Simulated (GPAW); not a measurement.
# ZrAs (P6_3/mmc) in GPAW: band structure with r2SCAN

Aim: the band structure of ZrAs with r2SCAN.

All numbers are computed with GPAW 26.7.0; they aren't measurements. Logs are shortened: lines on timing, memory, paths and dates and some standing lists are left out, and cuts for length are marked. The log counts tension as positive stress, the text compression.

## Step 1: Starting point

It takes space group P6_3/mmc (No. 194, hexagonal). The conventional cell has a = 3.804 Å, b = 3.804 Å, c = 12.867 Å, α = 90.00°, β = 90.00°, γ = 120.00°. Zr (site symmetry 3m) is surrounded by 6 As at 2.66 to 2.78 Å. As (site symmetry -6m2) is surrounded by 6 Zr at 2.78 Å. As (site symmetry -3m) has 6 Zr at 2.66 Å as nearest neighbours.

## Step 2: Band structure, r2SCAN

Contents of run.py:

```python
from ase import Atoms
from ase.dft.bandgap import bandgap
from ase.io import write
from ase.units import GPa
from ase.parallel import parprint
from gpaw import GPAW, PW

atoms = Atoms(['Zr', 'Zr', 'Zr', 'Zr', 'As', 'As', 'As', 'As'],
              cell=[[3.804, 0.0, 0.0],
                    [-1.902, 3.294360636, 0.0],
                    [0.0, 0.0, 12.867]],
              scaled_positions=[[0.6666666667, 0.3333333333, 0.883],
                                [0.3333333333, 0.6666666667, 0.383],
                                [0.6666666667, 0.3333333333, 0.617],
                                [0.3333333333, 0.6666666667, 0.117],
                                [0.3333333333, 0.6666666667, 0.75],
                                [0.6666666667, 0.3333333333, 0.25],
                                [0.0, 0.0, 0.5],
                                [0.0, 0.0, 0.0]],
              pbc=True)

calc = GPAW(mode=PW(600),
            xc='MGGA_X_R2SCAN+MGGA_C_R2SCAN',
            kpts={'size': (5, 5, 2), 'gamma': True},
            occupations={'name': 'fermi-dirac', 'width': 0.05},
            nbands=61,
            convergence={'density': 1e-05, 'energy': 1e-05},
            maxiter=150,
            txt='gpaw.txt')
atoms.calc = calc
energy = atoms.get_potential_energy()
forces = atoms.get_forces()
stress = atoms.get_stress()
calc.write('gs.gpw')
write('result.traj', atoms)
parprint(f'Energy: {energy:.6f} eV')
parprint('Forces (eV/A):')
parprint(forces.round(4))
parprint('Stress (GPa):', (stress / GPa).round(3))
parprint('Fermi level:', round(calc.get_fermi_level(), 4), 'eV')
parprint(f'Gap: {bandgap(calc)[0]:.4f} eV, direct: {bandgap(calc, direct=True)[0]:.4f} eV')

path = atoms.cell.bandpath('GMKGALHA,LM,KH', npoints=100, eps=1e-4)
bs_calc = calc.fixed_density(kpts=path, symmetry='off', nbands=93,
                             convergence={'bands': 'CBM+6.0', 'eigenstates': 1e-6}, txt='bands.txt')
bs = bs_calc.band_structure()
bs.write('bs.json')
parprint(f'Gap on the path: {bandgap(bs_calc)[0]:.4f} eV')
```

Potentials or basis: GPAW PAW data sets (gpaw-data 1.2.1), pw.

On the command line:

```console
> OMP_NUM_THREADS=1 mpirun -n 4 gpaw python run.py
```

gpaw.txt:

```text
__  _  _
 | _ |_)|_||  |
 |__||  | ||/\| - 26.7.0

Input parameters:
  mode=PW(ecut=600.0),
  convergence={'density': 1e-05, 'energy': 1e-05},
  kpts=MonkhorstPack(size=(5, 5, 2), gamma=True),
  maxiter=150,
  nbands=61,
  occupations=Occupations(name='fermi-dirac', width=0.05),
  xc=XC(name='MGGA_X_R2SCAN+MGGA_C_R2SCAN')

Diagonalizing LCAO Hamiltonian
Converting LCAO to pw mode

            Zr

        As

            Zr

       As
        Zr

            As
        Zr

       As

Atoms  # Å, Bohr magnetons
|   | symbol |         x |        y |         z |    initial magnetic moments |
|---|--------|-----------|----------|-----------|-----------------------------|
| 0 |     Zr |  1.902000 | 1.098120 | 11.361561 | ( 0.0000,  0.0000,  0.0000) |
| 1 |     Zr | -0.000000 | 2.196240 |  4.928061 | ( 0.0000,  0.0000,  0.0000) |
| 2 |     Zr |  1.902000 | 1.098120 |  7.938939 | ( 0.0000,  0.0000,  0.0000) |
| 3 |     Zr | -0.000000 | 2.196240 |  1.505439 | ( 0.0000,  0.0000,  0.0000) |
| 4 |     As | -0.000000 | 2.196240 |  9.650250 | ( 0.0000,  0.0000,  0.0000) |
| 5 |     As |  1.902000 | 1.098120 |  3.216750 | ( 0.0000,  0.0000,  0.0000) |
| 6 |     As |  0.000000 | 0.000000 |  6.433500 | ( 0.0000,  0.0000,  0.0000) |
| 7 |     As |  0.000000 | 0.000000 |  0.000000 | ( 0.0000,  0.0000,  0.0000) |

Unit cell  # Å
| periodic |         x |        y |         z |   lengths |     angles |
|----------|-----------|----------|-----------|-----------|------------|
|      yes |  3.804000 | 0.000000 |  0.000000 |  3.804000 |  90.000000 |
|      yes | -1.902000 | 3.294361 |  0.000000 |  3.804000 |  90.000000 |
|      yes |  0.000000 | 0.000000 | 12.867000 | 12.867000 | 120.000000 |

Number of symmetries: 12
Symmetry operations  # r_c * U_cc + t_c -> r_c
|    | kind |            matrix            |
|----|------|------------------------------|
|  0 |  σ   |  1, 1, 0,  0,-1, 0,  0, 0, 1 |
|  1 |  S6  |  1, 1, 0, -1, 0, 0,  0, 0,-1 |
|  2 |  E   |  1, 0, 0,  0, 1, 0,  0, 0, 1 |
|  3 |  C2  |  1, 0, 0, -1,-1, 0,  0, 0,-1 |
|  4 |  C2  |  0, 1, 0,  1, 0, 0,  0, 0,-1 |
|  5 |  C3  |  0, 1, 0, -1,-1, 0,  0, 0, 1 |
|  6 |  S6  |  0,-1, 0,  1, 1, 0,  0, 0,-1 |
|  7 |  σ   |  0,-1, 0, -1, 0, 0,  0, 0, 1 |
|  8 |  σ   | -1, 0, 0,  1, 1, 0,  0, 0, 1 |
|  9 |  i   | -1, 0, 0,  0,-1, 0,  0, 0,-1 |
| 10 |  C3  | -1,-1, 0,  1, 0, 0,  0, 0, 1 |
| 11 |  C2  | -1,-1, 0,  0, 1, 0,  0, 0,-1 |

BZ-sampling:
  Number of BZ points: 50
  Number of IBZ points: 10

  Monkhorst-Pack size: [5, 5, 2]
  Monkhorst-Pack shift: [0.0, 0.0, 0.25]

K-points  # in reciprocal-cell coordinates
|   |                                coordinates |     weight |
|---|--------------------------------------------|------------|
| 0 | (  0.00000000,   0.00000000,   0.00000000) | 0.02000000 |
| 1 | (  0.00000000,   0.00000000,   0.50000000) | 0.02000000 |
| 2 | (  0.20000000,   0.00000000,   0.00000000) | 0.12000000 |
| 3 | (  0.20000000,   0.00000000,   0.50000000) | 0.12000000 |
| 4 | (  0.40000000,  -0.20000000,   0.00000000) | 0.12000000 |
| 5 | (  0.40000000,  -0.20000000,   0.50000000) | 0.12000000 |
| 6 | (  0.40000000,   0.00000000,   0.00000000) | 0.12000000 |
| 7 | (  0.40000000,   0.00000000,   0.50000000) | 0.12000000 |
| 8 | (  0.40000000,   0.40000000,   0.00000000) | 0.12000000 |
| 9 | (  0.40000000,   0.40000000,   0.50000000) | 0.12000000 |

Plane wave coefficients: 5409
Cutoff: 600.0 eV

Spin-components: 1 (collinear spins)
Bands:           61
Projectors:      44
Spin-degeneracy: 2
Datatype:        complex128

Parallelization:
  kpt:    2
  domain: 2
  band:   1

Density:
  Valence electrons: 68.0
  Components: 1
  Grid points: [24 24 75]
  Charge: 0.0  # |e|

Potential:
  Grid points: [24 24 75]

species:
  Zr:
    name:    Zirconium
    Z:       40.0
    valence: 12
    core:    28
    charge:  0.0  # [|e|]
    compensation charges:
      type: gauss
      rc: 0.40  # [Å]
      lmax: 2
    cutoffs:
      filter: 2.39  # [Å]
      core: 1.59  # [Å]
    projectors
    | kind |    occ | energy [eV] | rcut [Å] |
    |------|--------|-------------|----------|
    |   4s |  2.000 |     -54.478 |    1.323 |
    |   5s |  2.000 |      -4.438 |    1.323 |
    |   4p |  6.000 |     -32.467 |    1.334 |
    |   5p |  0.000 |      -1.470 |    1.334 |
    |   4d |  2.000 |      -3.600 |    1.244 |
    |    d |        |      23.611 |    1.244 |

    Using partial waves for Zr as LCAO basis

  As:
    name:    Arsenic
    Z:       33.0
    valence: 5
    core:    28
    charge:  0.0  # [|e|]
    compensation charges:
      type: gauss
      rc: 0.33  # [Å]
      lmax: 2
    cutoffs:
      filter: 1.87  # [Å]
      core: 2.96  # [Å]
    projectors
    | kind |    occ | energy [eV] | rcut [Å] |
    |------|--------|-------------|----------|
    |   4s |  2.000 |     -14.487 |    1.058 |
    |   4p |  3.000 |      -5.196 |    1.058 |
    |    s |        |      12.725 |    1.058 |
    |    p |        |      22.016 |    1.058 |
    |    d |        |       0.000 |    1.058 |

    Using partial waves for As as LCAO basis

Reference energy: -637586.179341  # eV

eigensolver:
  PPCG
  Converge bands: occupied
  niter=2

density mixing:
  MSR1-Mixer
  Pratt-step length: 0.05
  Maximum mixing coefficient: 0.75
  Old densities: 10
  SVD Regularization: 0.005
  Good broyden scale: 1.0
  Trust region scale: 1.0
  Backstep threshold: 4.0
  History deletion threshold: 6.0
  Fourier metric: weight=20.0, sigma=0.015

occupation numbers:
  Fermi-Dirac:
    width: 0.0500  # eV

poisson solver:
  ecut: 4800.0  # eV

xc functional:
  name: MGGA_X_R2SCAN+MGGA_C_R2SCAN with 2 nearest neighbor stencil

convergence criteria:
- Maximum integral of absolute [dens]ity change: 1e-05 electrons / valence electron
- Maximum [total energy] change in last 3 cyles: 1e-05 eV / valence electron
- Maximum integral of absolute [eigenst]ate change: 4e-08 eV^2 / valence electron
maximum number of iterations: 150

SCF iterations
|iter     | |      energy | eigst |  dens |
|---------|-|-------------|-------|-------|
|iter:   1| | -154.556360 | +0.40 |       |
|iter:   2| | -138.527333 | -0.67 | -1.19 |
|iter:   3| | -175.654767 | +0.60 | -1.18 |
|iter:   4| | -136.829883 | +0.34 | -0.43 |
|iter:   5| | -138.871779 | -1.02 | -1.84 |
|iter:   6| | -137.947369 | -2.07 | -1.40 |
|iter:   7| | -138.015424 | -2.59 | -2.02 |
|iter:   8| | -138.012251 | -3.15 | -2.46 |
|iter:   9| | -138.010723 | -3.39 | -2.45 |
|iter:  10| | -138.010934 | -4.47 | -3.11 |
|iter:  11| | -138.010930c| -5.17 | -3.35 |
|iter:  12| | -138.010926c| -6.01 | -3.90 |
|iter:  13| | -138.010918c| -6.99 | -4.25 |
|iter:  14| | -138.010919c| -7.61c| -4.88 |
|iter:  15| | -138.010919c| -7.86c| -5.48c|

Converged in 15 steps
Energy contributions relative to reference atoms: (reference = -637586.179341)

Energy contributions:
  Kinetic:          59.651472
  Coulomb:         -58.769261
  Zero:              1.010965
  External:          0.000000
  Xc:             -139.891221
  Entropy:          -0.025750
  Spinorbit:         0.000000
  ----------------------------
  Free energy:    -138.023794
  Extrapolated:   -138.010919

dipole moment: (-12.542413, -21.724097, -42.424638)  # |e|*Ang

Fermi level: 9.526
Eigenvalues  # (at kpt = [0.000, 0.000, 0.000])
| band index |      eig [eV] | occ [0-2] |
|------------|---------------|-----------|
|          0 |       -41.643 |     2.000 |
|        ... |               |           |
|         27 |         7.356 |     2.000 |
|         28 |         7.356 |     2.000 |
|         29 |         8.513 |     2.000 |
|         30 |         9.104 |     2.000 |
|         31 |         9.417 |     1.796 |
|         32 |         9.418 |     1.794 |
[... 8 lines left out ...]
|         41 |        10.681 |     0.000 |
|         42 |        10.801 |     0.000 |
|        ... |               |           |
|         60 |        19.103 |     0.000 |

No gap
No difference between direct/indirect transitions

Forces  # eV/Ang
|        x |        y |        z |
|----------|----------|----------|
|  0.00000 |  0.00000 |  0.14634 |  # Zr   0
|  0.00000 |  0.00000 |  0.14626 |  # Zr   1
|  0.00000 |  0.00000 | -0.14626 |  # Zr   2
| -0.00000 | -0.00000 | -0.14634 |  # Zr   3
|  0.00000 |  0.00000 | -0.00008 |  # As   4
|  0.00000 | -0.00000 |  0.00008 |  # As   5
| -0.00000 | -0.00000 |  0.00000 |  # As   6
|  0.00000 |  0.00000 |  0.00000 |  # As   7

Stress tensor  # eV/Ang^3
|         x |         y |         z |
|-----------|-----------|-----------|
| -0.012313 | -0.000000 |  0.000000 |
| -0.000000 | -0.012313 | -0.000000 |
|  0.000000 |  0.000000 | -0.012567 |

# Writing to gs.gpw (mode='')
```

bands.txt:

```text
Diagonalizing LCAO Hamiltonian
Converting LCAO to pw mode
convergence criteria:
- Maximum integral of absolute [eigenst]ate change: 1e-06 eV^2 / valence electron
maximum number of iterations: 150

SCF iterations
|iter     | |      energy | eigst |  dens |
|---------|-|-------------|-------|-------|
[... 107 lines left out ...]
         [0.5       , 0.        , 0.375     ],
         [0.5       , 0.        , 0.25      ],
         [0.5       , 0.        , 0.125     ],
         [0.5       , 0.        , 0.        ],
         [0.33333333, 0.33333333, 0.        ],
         [0.33333333, 0.33333333, 0.125     ],
         [0.33333333, 0.33333333, 0.25      ],
         [0.33333333, 0.33333333, 0.375     ],
         [0.33333333, 0.33333333, 0.5       ]])),
  maxiter=150,
  nbands=93,
  occupations=Occupations(name='fermi-dirac', width=0.05),
  symmetry=Symmetry(point_group=False, time_reversal=False),
  xc=XC(name='MGGA_X_R2SCAN+MGGA_C_R2SCAN')
```

It took 19 min on 4 MPI ranks of Intel Xeon Platinum 8259CL at 2.50GHz (Skylake/Cascade Lake), shared host; peak memory 0.68 GiB.

Results:

```yaml
Free_energy: -138.0238 eV
Pressure: 2.0 GPa
Largest_force: 0.146 eV/Å
Band_gap_along_the_path: none (metal or under the smearing width)
```

Forces on the atoms (eV/Å):
```
Zr   0.000  0.000  0.146
Zr   0.000  0.000  0.146
Zr   0.000  0.000 -0.146
Zr   0.000  0.000 -0.146
As   0.000  0.000  0.000
As   0.000  0.000  0.000
As   0.000  0.000  0.000
As   0.000  0.000  0.000
```

Levels at the corners of the path, in eV from the Fermi level:
| point | band 31 | band 32 | band 33 | band 34 | band 35 | band 36 | band 37 | band 38 |
| --- | --- | --- | --- | --- | --- | --- | --- | --- |
| Γ | -0.42 | -0.11 | -0.11 | -0.01 | -0.01 | 0.03 | 0.03 | 0.86 |
| M | -2.50 | -2.03 | -1.54 | -0.96 | 0.45 | 1.59 | 2.06 | 2.26 |
| K | -3.24 | -3.24 | 0.16 | 0.87 | 0.87 | 1.32 | 1.69 | 1.82 |
| Γ | -0.42 | -0.11 | -0.11 | -0.01 | -0.01 | 0.03 | 0.03 | 0.86 |
| A | -1.37 | -1.37 | 0.08 | 0.08 | 0.09 | 0.09 | 0.27 | 0.27 |
| L | -1.99 | -1.99 | -1.53 | -1.53 | 1.23 | 1.23 | 2.16 | 2.16 |
| H | -3.17 | -3.17 | 0.55 | 0.55 | 1.05 | 1.05 | 1.23 | 1.23 |
| A | -1.37 | -1.37 | 0.08 | 0.08 | 0.09 | 0.09 | 0.27 | 0.27 |
| L | -1.99 | -1.99 | -1.53 | -1.53 | 1.23 | 1.23 | 2.16 | 2.16 |
| M | -2.50 | -2.03 | -1.54 | -0.96 | 0.45 | 1.59 | 2.06 | 2.26 |
| K | -3.24 | -3.24 | 0.16 | 0.87 | 0.87 | 1.32 | 1.69 | 1.82 |
| H | -3.17 | -3.17 | 0.55 | 0.55 | 1.05 | 1.05 | 1.23 | 1.23 |

Caveat: the k mesh is coarse (spacing up to 0.38 Å⁻¹), so the values aren't converged; the PAW data sets were made with another functional, which shifts forces and pressure a little.
